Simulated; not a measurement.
Input file:

```yaml
crystal:
  lattice:
    - [-2.2761563608, 2.2761563608, 5.7241474671]
    - [2.2761563608, -2.2761563608, 5.7241474671]
    - [2.2761563608, 2.2761563608, -5.7241474671]
  atoms:
    - { symbol: Sr, position: [0.0, 0.0, 0.0] }
    - { symbol: Al, position: [0.75, 0.25, 0.5] }
    - { symbol: Al, position: [0.25, 0.75, 0.5] }
    - { symbol: Al, position: [0.3833231858, 0.3833231858, 0.0] }
    - { symbol: Al, position: [0.6166768142, 0.6166768142, 0.0] }
basis:
  ecutwfc: 420
kpoints:
  mp_grid: { grid: [12, 12, 12] }
hamiltonian:
  xc: pbe
scf:
  occupations: { method: gaussian, width: 0.1 }
output:
  forces: true
  stress: true
  eigenvalues: true
  write_density: true
  write_potential: true
  elf: true
  volumetric_format: npy
relax:
  adjacent_minimum: "off"
  f_tol: 0.01
  max_steps: 30
  cell: { stress_tol: 0.1, fix: [volume] }
```

Command:
```bash
dft run input.yaml --threads 1 --pin off --max-ram 2560MiB --backend cpu --events-out ev --progress --plain --runs-dir out
```

Level of theory: DFT PBE, scalar-relativistic, plane waves, PAW.

Abridged output:

```
Pseudopotentials: kind: paw
Pseudopotential: Sr, paw, valence charge 10, recommended cutoff 420 eV (normal)
Pseudopotential: Al, paw, valence charge 3, recommended cutoff 420 eV (normal)
Functional definition: PBE
Crystal: 5 atoms, lattice volume = 118.625 Å³
Basis set: ecut = 420 eV, 2331 PW (Γ), exchange–correlation on 90×90×90 points (8 copies of the dense FFT grid, shifted against one another)
Bands: 16, of which v1, the nominal top of the filled ones, is band 11 counted from 1 (10 counted from 0)
Symmetry: 16 space group operations
Space group: I4/mmm (ITA 139), of the structure as read, at distance tolerance 4.9e-5 Å
k-points: 163 of 1728
Initial density: superposition of atomic densities (neutral atoms: chi_scale 0, normalization atom), corrected by the library's trained network
Initial wavefunctions: pseudopotential atomic-orbital guess
Functional: x = pbe(κ = 0.804, μ = 0.21951497), c = pbe(β = 0.06672455)
SCF iter   1: F=—  HF=-5695.302114 eV  |F-HF|=—  |Δ(HF+E_count)|=         —  Δρ=1.30e-3  dr2=3.90e-3  ethr=1.77e-3  ⟨swp⟩=8.5  Hψ=19978  notcnv=0
SCF iter   2: F=—  HF=-5695.302127 eV  |F-HF|=—  |Δ(HF+E_count)|=   1.29e-5  Δρ=8.35e-4  dr2=1.77e-3  ethr=1.77e-5  ⟨swp⟩=2.1  Hψ=5276  notcnv=0  defer=1
SCF iter   3: F=—  HF=-5695.301764 eV  |F-HF|=—  |Δ(HF+E_count)|=   3.63e-4  Δρ=2.31e-4  dr2=1.17e-4  ethr=8.05e-6  ⟨swp⟩=2.5  Hψ=3571  notcnv=0  defer=1
SCF iter   4: F=—  HF=-5695.301748 eV  |F-HF|=—  |Δ(HF+E_count)|=   1.61e-5  Δρ=1.10e-4  dr2=2.35e-5  ethr=5.32e-7  ⟨swp⟩=2.5  Hψ=3673  notcnv=0  defer=1
SCF iter   5: F=—  HF=-5695.301760 eV  |F-HF|=—  |Δ(HF+E_count)|=   1.19e-5  Δρ=1.53e-5  dr2=6.40e-7  ethr=1.07e-7  ⟨swp⟩=2.5  Hψ=3712  notcnv=0  defer=1
SCF iter   6: F=-5695.301760 eV  HF=-5695.301760 eV  |F-HF|=8.41e-9  |Δ(HF+E_count)|=   1.19e-7  Δρ=3.08e-6  dr2=2.38e-8  ethr=4.55e-10  ⟨swp⟩=13.5  Hψ=22719  notcnv=0
SCF 1 converged in 6 iterations: F = -5695.301760 eV  dr2 = 2.38e-8
relax step   1: F+E_penalty+E_count = -5695.30175990 eV  Δ(F+E_penalty+E_count) = +0.000e0 eV  max|allowed force component| = 4.279e-2 eV/Å  Δτ_max = 0.0000 Å  P = -2.775 GPa  Ω = 118.625 Å³  fix = [volume]  reactions: volume -2.775 GPa (6 SCF iters, dr2 threshold 1.00e-7 eV, accepted)
Basis set: ecut = 420 eV, 2339 PW (Γ), exchange–correlation on 90×90×90 points (8 copies of the dense FFT grid, shifted against one another)
Initial density: handed on by an earlier stage of this run
Initial wavefunctions: those handed on with the density
SCF iter   1: F=—  HF=-5695.302128 eV  |F-HF|=—  |Δ(HF+E_count)|=         —  Δρ=2.07e-4  dr2=1.69e-4  ethr=8.76e-7  ⟨swp⟩=3.0  Hψ=19609  notcnv=0
SCF iter   2: F=—  HF=-5695.302103 eV  |F-HF|=—  |Δ(HF+E_count)|=   2.48e-5  Δρ=1.21e-4  dr2=5.48e-5  ethr=7.68e-7  ⟨swp⟩=1.0  Hψ=2610  notcnv=0
SCF iter   3: F=—  HF=-5695.302099 eV  |F-HF|=—  |Δ(HF+E_count)|=   3.96e-6  Δρ=2.18e-5  dr2=2.23e-6  ethr=2.49e-7  ⟨swp⟩=2.2  Hψ=3276  notcnv=0
SCF iter   4: F=-5695.302099 eV  HF=-5695.302099 eV  |F-HF|=1.78e-8  |Δ(HF+E_count)|=   6.08e-7  Δρ=6.85e-6  dr2=7.06e-8  ethr=5.20e-10  ⟨swp⟩=10.1  Hψ=22028  notcnv=0
SCF 2 converged in 4 iterations: F = -5695.302099 eV  dr2 = 7.06e-8
relax step   2: F+E_penalty+E_count = -5695.30209883 eV  Δ(F+E_penalty+E_count) = -3.389e-4 eV  max|allowed force component| = 2.196e-2 eV/Å  Δτ_max = 0.0070 Å  P = -2.726 GPa  Ω = 118.625 Å³  energy of the carried Pulay correction = -4.415e-18 eV  fix = [volume]  reactions: volume -2.726 GPa (4 SCF iters, dr2 threshold 1.14e-7 eV, accepted)
SCF iter   1: F=—  HF=-5695.302119 eV  |F-HF|=—  |Δ(HF+E_count)|=         —  Δρ=6.44e-5  dr2=1.75e-5  ethr=8.09e-8  ⟨swp⟩=3.0  Hψ=19022  notcnv=0
SCF iter   2: F=—  HF=-5695.302158 eV  |F-HF|=—  |Δ(HF+E_count)|=   3.87e-5  Δρ=3.66e-5  dr2=5.33e-6  ethr=7.97e-8  ⟨swp⟩=1.0  Hψ=2638  notcnv=0
SCF iter   3: F=—  HF=-5695.302156 eV  |F-HF|=—  |Δ(HF+E_count)|=   1.22e-6  Δρ=7.11e-6  dr2=2.29e-7  ethr=2.42e-8  ⟨swp⟩=2.1  Hψ=3299  notcnv=0
SCF iter   4: F=-5695.302156 eV  HF=-5695.302156 eV  |F-HF|=1.17e-9  |Δ(HF+E_count)|=   5.96e-8  Δρ=1.86e-6  dr2=5.15e-9  ethr=1.37e-10  ⟨swp⟩=10.4  Hψ=18888  notcnv=0
SCF 3 converged in 4 iterations: F = -5695.302156 eV  dr2 = 5.15e-9
relax step   3: F+E_penalty+E_count = -5695.30215640 eV  Δ(F+E_penalty+E_count) = -5.757e-5 eV  max|allowed force component| = 1.483e-3 eV/Å  Δτ_max = 0.0021 Å  P = -2.739 GPa  Ω = 118.625 Å³  energy of the carried Pulay correction = +8.830e-18 eV  fix = [volume]  reactions: volume -2.739 GPa (4 SCF iters, dr2 threshold 3.02e-8 eV, accepted)
Initial wavefunctions: pseudopotential atomic-orbital guess (no wavefunctions were taken with the density)
SCF iter   1: F=—  HF=-5695.302152 eV  |F-HF|=—  |Δ(HF+E_count)|=         —  Δρ=3.61e-6  dr2=6.61e-9  ethr=1.42e-6  ⟨swp⟩=3.2  Hψ=27409  notcnv=0
SCF iter   2: F=—  HF=-5695.302162 eV  |F-HF|=—  |Δ(HF+E_count)|=   9.21e-6  Δρ=1.88e-6  dr2=2.95e-9  ethr=3.01e-11  ⟨swp⟩=4.0  Hψ=7273  notcnv=0
SCF iter   3: F=—  HF=-5695.302162 eV  |F-HF|=—  |Δ(HF+E_count)|=   7.39e-9  Δρ=9.26e-7  dr2=9.97e-10  ethr=1.34e-11  ⟨swp⟩=1.2  Hψ=2834  notcnv=0
SCF iter   4: F=-5695.302162 eV  HF=-5695.302162 eV  |F-HF|=3.27e-11  |Δ(HF+E_count)|=   1.52e-9  Δρ=2.12e-7  dr2=4.42e-11  ethr=1.00e-12  ⟨swp⟩=7.0  Hψ=16939  notcnv=0
SCF 4 converged in 4 iterations: F = -5695.302162 eV  dr2 = 4.42e-11
SCF converged after 4 iterations
Free energy (F): -5695.302162 eV
Harris-Foulkes:  -5695.302162 eV  (|F-HF|=3.27e-11)
Internal energy: -5695.294399 eV  (E = F + TS)
E sigma→0 (E₀):  -5695.298280 eV
Entropy (-TS):   -0.007762 eV (-1.552 meV/atom)
Fermi energy:    6.473291 eV
--- Per-component energies (eV) ---
  E_band       = -86.155794
  E_kinetic    = 328.776259
  E_local      = -727.338741  (includes V_loc(G=0)·N_el)
  E_nonlocal   = 243.410459
  E_hartree    = 198.508458
  E_xc         = -328.316637
  E_vxc        = -272.698684  (∫ρ·V_xc dr)
  E_paw        = -4564.112071  (= ΣΔE_a)
  E_vpaw       = -55.321965  (= ΣTr[D̂ρ^β])
  E_aug_tail   = -0.000009  (compensation charges beyond the density's cutoff)
  E_ewald      = -846.222117
  E_smearing   = -0.007762  (= −TS)
--- Forces (eV/Å), atoms counted from 1 ---
  atom   1  Sr     0.00000000     0.00000000     0.00000000
  atom   2  Al     0.00000000     0.00000000     0.00000000
  atom   3  Al     0.00000000     0.00000000     0.00000000
  atom   4  Al     0.00000000     0.00000000     0.00151365
  atom   5  Al     0.00000000     0.00000000    -0.00151365
--- Stress (GPa, compression-positive) ---
       -2.736171       0.000000       0.000000
        0.000000      -2.736171       0.000000
        0.000000       0.000000      -2.744457
  P = ⅓ Tr σ = -2.7389 GPa (-27.389 kbar)
--- Band table (eV; the first three rows and the last of 163) ---
  k-point 0: bands = ["-29.2137", "-11.2782", "-11.2129", "-11.2129", "-2.4356", "2.0624", "2.3941", "4.3732", "4.3732", "4.9256", "6.3136", "6.8809", "6.8809", "7.0090", "9.5157", "9.6009"]
  k-point 1: bands = ["-29.2135", "-11.2771", "-11.2179", "-11.2169", "-2.3347", "2.0262", "2.4626", "3.5750", "4.2801", "5.8038", "5.9000", "6.3337", "7.3321", "7.5489", "9.4664", "10.0834"]
  k-point 2: bands = ["-29.2127", "-11.2740", "-11.2309", "-11.2278", "-2.0372", "1.9196", "2.6075", "2.7321", "4.1542", "5.2382", "5.4390", "7.2686", "8.1289", "8.4883", "8.5756", "9.8552"]
  k-point 162: bands = ["-29.2137", "-11.2864", "-11.2134", "-11.2134", "-1.8660", "-0.2316", "4.3607", "4.3607", "4.3814", "6.0318", "6.2002", "7.5686", "7.5686", "8.1672", "8.5452", "9.1856"]
--- Relaxed structure (3 steps of the walk, 3 accepted, 1 SCFs on fresh bases) ---
  F+E_penalty+E_count = -5695.30216160 eV   max|allowed force component| = 1.514e-3 eV/Å   (the final SCF, on the basis selected at the relaxed cell)
  cell:  # Å, volume = 118.6247 Å³
    - [-2.27885705, 2.27885705, 5.71058802]
    - [2.27885705, -2.27885705, 5.71058802]
    - [2.27885705, 2.27885705, -5.71058802]
  atoms:
    - { symbol: Sr, position: [0.0, 0.0, 0.0] }
    - { symbol: Al, position: [0.75, 0.25, 0.5] }
    - { symbol: Al, position: [0.25, 0.75, 0.5] }
    - { symbol: Al, position: [0.38289525, 0.38289525, 0.0] }
    - { symbol: Al, position: [0.61710474, 0.61710474, 0.0] }
```

The relaxation met its thresholds.

The run took 39 s on 1 thread of Intel(R) Xeon(R) 6975P-C (Granite Rapids) (shared host), peak memory 0.67 GiB.